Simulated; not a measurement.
# Comparing structures of Cd3P2

Computed with DFT PBE, scalar-relativistic, plane waves, PAW. Settings: cutoff 420 eV, Γ-centred meshes no coarser than 0.19 Å⁻¹ for metals and 0.3 Å⁻¹ for insulators (2π included), Gaussian smearing.

These are static lattice energies at zero pressure. Larger cells and other orderings weren't all tried, so the list isn't exhaustive. The k mesh leaves about 4 meV/atom of noise in metals.  Against the elements the lowest lies at -0.08 eV/atom.

5 of the 5 relaxed structures, chosen for unlike contacts. Contacts of a pair count up to 1.25 times its shortest distance.

```
cell       type or group                   contacts  shortest Cd–P (Å)  V (Å³/atom)  gap on mesh (eV)  ΔE (meV/atom)
   A         tetradymite    Cd: 6 Cd + 4 P; P: 6 Cd               2.60        22.38              0.00            220
   B            P4_2/nmc    Cd: 8 Cd + 4 P; P: 6 Cd               2.53        24.46              0.00              0
   C               Pn-3m    Cd: 4 Cd + 4 P; P: 6 Cd               2.71        24.46              0.00            192
   D  A-type sesquioxide  Cd: 6 Cd + 4.7 P; P: 7 Cd               2.64        21.97              0.00             95
   E            corundum   Cd: 12 Cd + 4 P; P: 6 Cd               2.59        23.74              0.12             80
```

Q: With H = E + PV at fixed volumes, which structure takes over first under pressure?

A: Enthalpies over B in meV/atom, with 1 GPa Å³ = 6.24 meV:

| P (GPa) | E | D | C | A |
| --- | --- | --- | --- | --- |
| 0 | 80 | 95 | 192 | 220 |
| 3 | 67 | 49 | 192 | 182 |
| 10 | 35 | -60 | 192 | 91 |

D (A-type sesquioxide) crosses zero first, at 95 / (6.24 × 2.48) = 6.1 GPa. This holds only while the pressure stays small beside the bulk moduli; compression, and phases that weren't computed, would shift it.

Cost: 10 of the runs behind this (inputs of 2 to 40 atoms) took 5.6 s to 27 min of wall time each (median 1.8 min), on 1 to 4 threads of various AMD EPYC and Arm Neoverse processors (where recorded). Launch command of the longest: `dft run input.yaml --threads 4 --pin off --max-ram 10240MiB --backend cpu --events-out ev --progress --plain --runs-dir out`. Some hosts were shared with other jobs. The program was a development build.
